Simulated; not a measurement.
# Zr2Au: strain energy, fitted

Zr2Au, I4/mmm, a = 3.266 Å, c = 11.532 Å. The structure is a COD entry; whether it is the stable form wasn't checked. The program: PBEsol, PAW, 420 eV, Γ-centred 12×12×4 mesh on 6 atoms, Gaussian smearing 0.10 eV; no spin polarisation. Series: uniaxial strain along a, with b, c and atoms relaxed; x is the strain in per cent. y is the free energy over the unstrained cell, V0 = 20.497 Å³/atom.

```
x (%) y (meV/atom)
 -4.5             ?
 -3.0          5.24
 -1.5          1.28
  0.0          0.00
  1.5          1.34
  3.0          5.12
```

Task: Fit y = c2 x² + c3 x³ to the other rows, turn c2 into a modulus, and predict the missing energy.

Result: Least squares on the rows shown. y = 0.5759 x² − 0.002051 x³. In eV per unit strain² c2 is 5.759; this is Young's modulus along the axis (E = ½ Y V0 ε²): 2 × 5.759 × 160.2 / (20.497) = 90 GPa. At x = -4.5 the fit asked for gives 11.85 meV/atom. The run gave 11.97 meV/atom, so the fit is 0.12 meV/atom too low, a small miss on the scale of the series. The form still works here, 25 % of the fitted range beyond its end.

Spin–orbit coupling is left out, which can shift energies with elements as heavy as these.

Wall time of the runs with 6 atoms in the input, where recorded: PBEsol single point, 26 s on one thread of AMD EPYC 7R43 (Zen 3); PBEsol cell relaxation (5 runs), 3.6 to 5 min each on one thread of Arm Neoverse V2. This isn't a like-for-like benchmark. The hosts were shared, so the times are rough. The program was a development build.
